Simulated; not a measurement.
The system is BaC2.

```xyz
3
Lattice="-2.2035 2.2035 3.6345 2.2035 -2.2035 3.6345 2.2035 2.2035 -3.6345" Properties=species:S:1:pos:R:3 pbc="T T T"
Ba    0.0000    0.0000    0.0000
C     0.0000    0.0000    3.0020
C     0.0000    0.0000    4.2670
```

The cell comes from a database or a generator and needn't be the stable form of this composition.

Base run:

| Item | Value |
| --- | --- |
| Program | unnamed code |
| Functional | r2SCAN |
| Potentials or basis | built-in PAW |
| Cutoff | 500 eV |
| Density cutoff | 2000 eV |
| k mesh | 8 × 8 × 8 |
| Occupations | fixed |
| Spin | no spin polarisation |

Its results: band gap on the k mesh 1.97 eV, indirect (least direct gap 2.63 eV); pressure -1.3 GPa; largest force 0.719 eV/Å.

Problem. After a change of settings the same cell gave: band gap on the k mesh 1.55 eV, indirect (least direct gap 2.24 eV); pressure -2.3 GPa; largest force 0.063 eV/Å. Which change was it?
A. k mesh from 8 × 8 × 8 to 9 × 9 × 9; occupations from fixed to fermi-dirac, width 0.05 eV; potential files from those of the base run to others of the same set
B. functional from r2SCAN to PBEsol; cutoff from 500 eV to 420 eV; density cutoff from 2000 eV to 1680 eV; level from r2scan to pbesol
C. functional from r2SCAN to LDA; cutoff from 500 eV to 420 eV; density cutoff from 2000 eV to 1680 eV; level from r2scan to lda

Solution. B.

Caveats: spin-orbit coupling is left out, which moves the levels of the heavy elements; the PAW data sets come from PBE, with cores solved anew for the run's functional, which leaves a small shift of forces and pressure.

Not every run made on this cell is shown here.

Wall-clock times with 3 atoms in the input: LDA band structure, 1.6 s; PBEsol band structure, 1.7 s; r2SCAN band structure (2 runs), 3.6 to 12 s each. They ran on 2 threads of AMD EPYC 7R13 (Zen 3) or Arm Neoverse V2. Launch command of the longest: `dft run input.yaml --threads 2 --pin off --max-ram 5632MiB --backend cpu --events-out ev --progress --plain --runs-dir out`. Each time covers all that its run computed. The hosts were shared with other jobs. The program was a development build.
